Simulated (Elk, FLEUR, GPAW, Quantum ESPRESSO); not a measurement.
## Equation of state of SiC under LDA

The structure is cubic, space group F-43m (No. 216). The conventional cell has a = 4.358 Å, b = 4.358 Å, c = 4.358 Å, α = 90.00°, β = 90.00°, γ = 90.00°. Around Si (site symmetry -43m) lie 4 C at 1.89 Å. C (site symmetry -43m) is surrounded by 4 Si at 1.89 Å.

The cell was scaled at fixed shape and fractions and run with Quantum ESPRESSO, PseudoDojo 0.4.1 SR LDA standard, cutoff 1116 eV; LDA, k mesh 10 × 10 × 10 on the cell of 2 atoms, fermi-dirac occupations of 0.05 eV, no spin polarisation, no spin-orbit coupling. Energies are those that the program minimises, any entropy of the smearing included.

```tsv
V (Å³/atom)	energy over the lowest row (meV/atom)
9.7252	11.50
9.9321	?
10.1391	0.00
10.3460	3.52
10.5529	12.45
10.7598	26.28
10.9667	44.53
```

Q: Fit the third-order Birch-Murnaghan form, give V0, B0 and B′, and predict the energy left open.

A: With y = (V0/V)^(2/3), E = E0 + (9 V0 B0/16) [(y - 1)³ B′ + (y - 1)² (6 - 4y)]. Least squares through the rows shown give V0 = 10.1171 Å³/atom, E0 = -0.04 meV, B0 = 228.4 GPa (1 eV/Å³ = 160.218 GPa) and B′ = 3.89, with a largest miss of 0.01 meV. At V = 9.9321 the form with these constants gives 2.44 meV; the run gave 2.45 meV an atom. Other set-ups at this level, from all their volumes (Å³/atom, GPa): Elk, all-electron APW+lo, large basis: V0 10.151, B0 229.2; FLEUR, all-electron, FLAPW: V0 10.134, B0 229.7; GPAW, HGH pseudopotentials: V0 10.026, B0 227.9; GPAW, the program's PAW data sets (release 1.2.1) made for this functional: V0 10.205, B0 229.8. Measured volume: 10.36 Å³/atom at 297 K (a printed reference work), so the fit lies -2.3 % from it. The runs are for a static lattice.

Wall time of the runs with 2 atoms in the input, where recorded: LDA equation of state in Quantum ESPRESSO, 1.7 min on one thread. They ran on various Arm Neoverse and Intel Xeon processors. Each time covers all that its run computed. The hosts were shared with other jobs, which can slow a run. Quantum ESPRESSO was version 7.5.
